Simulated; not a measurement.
# As on a Te site in CdTe

Computed with DFT LDA, scalar-relativistic, plane waves, PAW. (420 eV cutoff, 2×2×2 k-mesh, shifted by half a step, Gaussian smearing of 0.01 eV, collinear spin in charge 0 alone)

Host crystal, relaxed:

```
CELL_PARAMETERS angstrom
0.00000 3.20459 3.20459
3.20459 0.00000 3.20459
3.20459 3.20459 0.00000
ATOMIC_POSITIONS crystal
Cd 0.00000 0.00000 0.00000
Te 0.75000 0.75000 0.75000
```

Supercell of 32 atoms, rows in host cell vectors: 1 -3 1; 1 1 1; -3 1 1. Atoms relax at the host's cell from a start displaced at random by 0.06 Å near the defect, so other minima may exist. The cell is small, so energies carry finite-size errors of tenths of an eV. The host's Kohn–Sham gap is 0.61 eV. Charged cells are corrected for image charges with the computed static dielectric tensor (mean 11.9) and aligned with the host's potential at far atoms (alignment terms reach 0.10 eV; the program doubts the alignment in some charges, where it is up to 0.10 eV). No band-filling term is added, and the Fermi level counts from the host's valence band top.

Spin-orbit coupling is left out, which matters for the bands and energies of heavy elements.

Defect: As on a Te site set at (0.750, 0.750, 0.750) of the host cell. Before relaxation its nearest neighbours are 4 Cd at 2.77 Å.

| charge | over the neutral state (eV) | moment (μB) | largest move (Å) | atoms near the site |
| --- | --- | --- | --- | --- |
| 0 | 0.00 | 1.00 | 0.20 | 4 Cd at 2.57 Å |
| -1 | -0.12 | 0.00 | 0.23 | 4 Cd at 2.54 Å |

Among the charges computed the stable one is -1 at the valence band top and stays so across the gap. In charge 0 the extra carrier would gain by moving to a band edge of the host, so it isn't bound in the gap. In charge 0 the cell has partly filled bands: a level of the defect may be part filled, the carrier may sit in the host's bands, or levels may cross between the k points, so transitions that involve it are doubtful.

Cost: 3 runs of about 63 core-minutes in all, on Intel Xeon Processor @ 2.70GHz (shared hosts).